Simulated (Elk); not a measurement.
## O K-edge absorption of CeO

```xyz
2
Lattice="0.0000 2.4831 2.4831 2.4831 0.0000 2.4831 2.4831 2.4831 0.0000" Properties=species:S:1:pos:R:3 pbc="T T T"
Ce    0.0000    0.0000    0.0000
O     2.4831    2.4831    2.4831
```

Atom numbers follow the list: Ce1, O2.

Structure from Materials Project entry mp-10688 (possibly hypothetical), not relaxed further.

Where the f shell is localised, expect the real compound to differ from this run without U.

No spin–orbit coupling, which matters for the heavy atoms here.

Level of theory: DFT, PBE, all-electron APW+lo, Dirac cores, scalar-relativistic bands in Elk 11.2.3 with local patches.

Settings: a Γ-centred 10×10×10 k mesh, Fermi–Dirac smearing of 0.272 eV, R·Kmax = 8 on the mean sphere radius, lmax = 10, no spin polarisation; no run of a second program bears this one out, and levels, gaps and moments can depend on Elk's basis and start.

The O 1s shell is put among the bands by a local orbital, and Im ε is summed over dipole transitions between independent particles: no core hole and no many-body shifts, Lorentzian width 0.27 eV, then smoothed by a Gaussian of σ = 0.45 eV. The mean is that of the xx, yy and zz components. Energies count from the threshold (the core level to the lowest empty state), 507 eV on the Kohn–Sham scale; measured edges lie higher. Heights depend on the basis, and the smearing of the occupations adds weight just under the threshold. Peak positions grow less certain, by 1 to 2 eV, past some 12 eV over an onset, and fine ripples come from the finite k mesh.

Task: Where do the distinct peaks (prominence of 5 units or more within the range shown) of the orientation-averaged spectrum lie (height, with the largest as 100)?

Result: 2.1 eV (91), 7.8 eV (100), 11.7 eV (36), 15.0 eV (25).

Task: Tabulate the spectrum, scaled to 100 at the maximum of the mean.

Result: 
```csv
E − threshold (eV),mean
-1.4,4
-0.4,9
0.5,30
1.5,75
2.5,86
3.4,77
4.4,67
5.3,66
6.3,63
7.2,84
8.2,91
9.1,38
10.1,24
11.0,29
12.0,35
12.9,29
13.9,19
14.8,24
15.8,20
16.7,14
17.7,13
```

Cost: the Elk run behind this (2 atoms in its input) took 49 s of wall time on one thread (processor not recorded).
